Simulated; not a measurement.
A plane-wave DFT run (scalar-relativistic PAW potentials unless the input names others): input and command.

```yaml
crystal:
  lattice:
    - [5.75633963, 0.0, 0.0]
    - [0.0, 3.73100713, 0.0]
    - [0.0, 0.0, 6.68603992]
  atoms:
    - { symbol: Co, position: [0.86011558, 0.25, 0.06924798] }
    - { symbol: Co, position: [0.36011558, 0.25, 0.43075202] }
    - { symbol: Co, position: [0.13988442, 0.75, 0.93075202] }
    - { symbol: Co, position: [0.63988442, 0.75, 0.56924798] }
    - { symbol: P, position: [0.23178039, 0.25, 0.12091447] }
    - { symbol: P, position: [0.73178039, 0.25, 0.37908553] }
    - { symbol: P, position: [0.76821961, 0.75, 0.87908553] }
    - { symbol: P, position: [0.26821961, 0.75, 0.62091447] }
    - { symbol: W, position: [0.96659893, 0.25, 0.66827366] }
    - { symbol: W, position: [0.46659893, 0.25, 0.83172634] }
    - { symbol: W, position: [0.03340107, 0.75, 0.33172634] }
    - { symbol: W, position: [0.53340107, 0.75, 0.16827366] }
basis:
  ecutwfc: 420
kpoints:
  mp_grid: { grid: [6, 10, 6] }
hamiltonian:
  xc: pbe
  pseudopotentials: { kind: nc }
scf:
  occupations: { method: gaussian, width: 0.1 }
  max_iter: 100
output:
  forces: true
  eigenvalues: true
  stress: true
magnetization:
  spin_polarized: true
  spin_orbit: true
```

```bash
dft run input.yaml --threads 2 --pin off --max-ram 5120MiB --backend cpu --events-out ev --progress --plain --runs-dir out
```

**Question.** What will the program do with this input?

**Answer.** The program refuses it, because of spin-orbit coupling on scalar files and without noncollinear: true (magnetization: not typed → {"spin_polarized": true, "spin_orbit": true}; hamiltonian.pseudopotentials: not typed → {"kind": "nc"}). Without those keys it is accepted.

Abridged log:
```
Error: 2 input errors — fix all and re-run
  1. inconsistent input (magnetization.spin_orbit, magnetization.noncollinear): true requires noncollinear: true — spin–orbit coupling acts on 2-spinor wavefunctions; set both flags
  2. inconsistent input (magnetization.spin_orbit, hamiltonian.pseudopotentials.kind): true requires a fully-relativistic hamiltonian.pseudopotentials.kind (nc_fr or paw_fr), or kind: all_electron without datasets and paw, which then solves Dirac's equation on LAPW. paw_fr resolves this project's PAW files (source: dft) by j as it reads them
```